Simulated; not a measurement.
# InCl: the cost of one run

Program: an electronic-structure code. Level of theory: reference: DFT, HSE06, plane waves, PAW. These are calculated values, not measurements.

## (1) The system as given

Symmetry: Cmcm, No. 63, orthorhombic system. The conventional cell has a = 4.190 Å, b = 12.117 Å, c = 4.432 Å, α = 90.00°, β = 90.00°, γ = 90.00°. In (site symmetry m2m) is surrounded by 5 Cl at 2.81 to 3.12 Å. Cl (site symmetry m2m) is surrounded by 5 In at 2.81 to 3.12 Å.

As a file:

```cif
data_structure
_symmetry_space_group_name_H-M 'P 1'
_symmetry_Int_Tables_number 1
_cell_length_a 6.4105
_cell_length_b 6.4105
_cell_length_c 4.4321
_cell_angle_alpha 90.000
_cell_angle_beta 90.000
_cell_angle_gamma 141.854
_cell_volume 112.50
loop_
_atom_site_label
_atom_site_type_symbol
_atom_site_fract_x
_atom_site_fract_y
_atom_site_fract_z
_atom_site_occupancy
In1 In 0.39257 0.60743 0.75000 1
In2 In 0.60743 0.39257 0.25000 1
Cl1 Cl 0.83961 0.16039 0.25000 1
Cl2 Cl 0.16039 0.83961 0.75000 1
```

## (2) Baseline

The input, input.yaml:

```yaml
crystal:
  lattice:
    - [2.0948039964, -6.0585962912, 0.0]
    - [2.0948039964, 6.0585962912, 0.0]
    - [0.0, 0.0, 4.4321115863]
  atoms:
    - { symbol: In, position: [0.3925670679, 0.6074329321, 0.75] }
    - { symbol: In, position: [0.6074329321, 0.3925670679, 0.25] }
    - { symbol: Cl, position: [0.8396088595, 0.1603911405, 0.25] }
    - { symbol: Cl, position: [0.1603911405, 0.8396088595, 0.75] }
kpoints:
  mp_grid: { grid: [4, 4, 4] }
hamiltonian:
  xc: hse06
scf:
  occupations: { method: fixed }
  n_extra_bands: 5
output:
  forces: true
  stress: true
  eigenvalues: true
```

Run with:

```sh
$ dft run input.yaml --threads 4 --pin off --max-ram 4608MiB --backend cpu --events-out ev --progress --plain --runs-dir out
```

Q: Estimate wall time and peak memory on 4 threads of Arm Neoverse N1, shared host.

About 56 s, with a peak of 2.1 GiB.
